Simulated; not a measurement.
This script for an equation of state with a fit of AgPt3, space group Pm-3m with the Python package of the program (0.2.0) holds a mistake.

The script, `agpt3.py`:
```python
"""Energy against volume for AgPt3, with a fit."""

import dft as az
import numpy as np
from scipy.optimize import curve_fit

XC = "PBEsol"
OCCUPATIONS = "Marzari-Vanderbilt"
MESH = (6, 6, 6)

VECTORS = np.array([
    [3.9, 0.0, 0.0],
    [0.0, 3.9, 0.0],
    [0.0, 0.0, 3.9],
])
SITES = [
    ("Ag", (0.0, 0.0, 0.0)),
    ("Pt", (0.0, 0.5, 0.5)),
    ("Pt", (0.5, 0.0, 0.5)),
    ("Pt", (0.5, 0.5, 0.0)),
]


def make_crystal(cell):
    crystal = az.Crystal(lattice=az.Lattice.of(cell))
    for symbol, position in SITES:
        crystal = crystal.atom(symbol, position)
    return crystal

def vinet(v, e0, v0, b0, b1):
    eta = (v / v0) ** (1 / 3)
    return e0 + 2 * b0 * v0 / (b1 - 1) ** 2 * (2 - (5 + 3 * b1 * (eta - 1) - 3 * eta) * np.exp(-1.5 * (b1 - 1) * (eta - 1)))

# uniform scaling of the cell
volumes, energies, pressures = [], [], []
for scale in np.linspace(0.9, 1.1, 9):
    cell = VECTORS * scale ** (1 / 3)
    base = (
        make_crystal(cell).calculation()
        .pseudopotentials("paw")
        .basis(19 * az.Ha)
        .functional(XC)
        .occupations(OCCUPATIONS)
        .kpoints(*MESH)
        .stress()
    )
    summary = base.run(threads=1).report
    volumes.append(abs(np.linalg.det(cell)) / len(SITES))
    energies.append(summary["free_energy_ev"] / len(SITES))
    pressures.append(np.trace(summary["stress_gpa"]) / 3)
    print(f"V = {volumes[-1]:8.4f} A^3/atom  F = {energies[-1]:.5f} eV/atom  P = {pressures[-1]:8.3f} GPa")

guess = (min(energies), volumes[int(np.argmin(energies))], 0.5, 4.5)
(e0, v0, b0, b1), _ = curve_fit(vinet, np.array(volumes), np.array(energies), p0=guess, maxfev=20000)
print(f"Vinet fit: V0 = {v0:.4f} A^3/atom, B0 = {1602.1766 * b0:.1f} GPa, B1 = {b1:.2f}")
print("largest residual", round(1000 * float(np.abs(vinet(np.array(volumes), e0, v0, b0, b1) - energies).max()), 3), "meV/atom")
```

```console
$ python agpt3.py
V =  13.3468 A^3/atom  F = -11168.13594 eV/atom  P =   47.395 GPa
V =  13.7175 A^3/atom  F = -11168.23116 eV/atom  P =   35.213 GPa
V =  14.0883 A^3/atom  F = -11168.30023 eV/atom  P =   24.754 GPa
V =  14.4590 A^3/atom  F = -11168.34686 eV/atom  P =   15.783 GPa
V =  14.8297 A^3/atom  F = -11168.37427 eV/atom  P =    8.098 GPa
V =  15.2005 A^3/atom  F = -11168.38520 eV/atom  P =    1.526 GPa
V =  15.5712 A^3/atom  F = -11168.38207 eV/atom  P =   -4.087 GPa
V =  15.9420 A^3/atom  F = -11168.36692 eV/atom  P =   -8.887 GPa
V =  16.3127 A^3/atom  F = -11168.34150 eV/atom  P =  -12.956 GPa
Vinet fit: V0 = 15.2956 A^3/atom, B0 = 2406.8 GPa, B1 = 5.50
largest residual 0.01 meV/atom
```

No error stopped it. What is wrong with the input all the same?

The fault: 1 eV per cubic angstrom is 160.21766 GPa, and another factor was typed. Mended:

```diff
--- before
+++ after
@@ -54,3 +54,3 @@
 (e0, v0, b0, b1), _ = curve_fit(vinet, np.array(volumes), np.array(energies), p0=guess, maxfev=20000)
-print(f"Vinet fit: V0 = {v0:.4f} A^3/atom, B0 = {1602.1766 * b0:.1f} GPa, B1 = {b1:.2f}")
+print(f"Vinet fit: V0 = {v0:.4f} A^3/atom, B0 = {160.21766 * b0:.1f} GPa, B1 = {b1:.2f}")
 print("largest residual", round(1000 * float(np.abs(vinet(np.array(volumes), e0, v0, b0, b1) - energies).max()), 3), "meV/atom")
```

After the fix:

```console
$ python agpt3.py
V =  13.3468 A^3/atom  F = -11168.13594 eV/atom  P =   47.395 GPa
V =  13.7175 A^3/atom  F = -11168.23116 eV/atom  P =   35.213 GPa
V =  14.0883 A^3/atom  F = -11168.30023 eV/atom  P =   24.754 GPa
V =  14.4590 A^3/atom  F = -11168.34686 eV/atom  P =   15.783 GPa
V =  14.8297 A^3/atom  F = -11168.37427 eV/atom  P =    8.098 GPa
V =  15.2005 A^3/atom  F = -11168.38520 eV/atom  P =    1.526 GPa
V =  15.5712 A^3/atom  F = -11168.38207 eV/atom  P =   -4.087 GPa
V =  15.9420 A^3/atom  F = -11168.36692 eV/atom  P =   -8.887 GPa
V =  16.3127 A^3/atom  F = -11168.34150 eV/atom  P =  -12.956 GPa
Vinet fit: V0 = 15.2956 A^3/atom, B0 = 240.7 GPa, B1 = 5.50
largest residual 0.01 meV/atom
```

Caveats:
- Absolute energies stand on the zero of these potentials, so only differences at equal settings mean something.
- The mesh is modest for a metal, so energies can be off by several to tens of meV an atom and pressures by half a GPa or more; differences at equal mesh fare better.
- Pressure is positive in compression.
- Spin-orbit coupling, which matters for elements this heavy, is left out.
- At these settings the cell as given stands under about 8 GPa, so it isn't at this functional's equilibrium volume.
- The starting cell is as deposited in a crystallographic database; the results hold for this polymorph, which needn't be the stable one.
- Finished in 13 s on 1 thread of Intel(R) Xeon(R) 6975P-C (Granite Rapids), on a shared host, peak memory 0.51 GiB.

(Lines on the test bed's own set-up are left out of the output.)
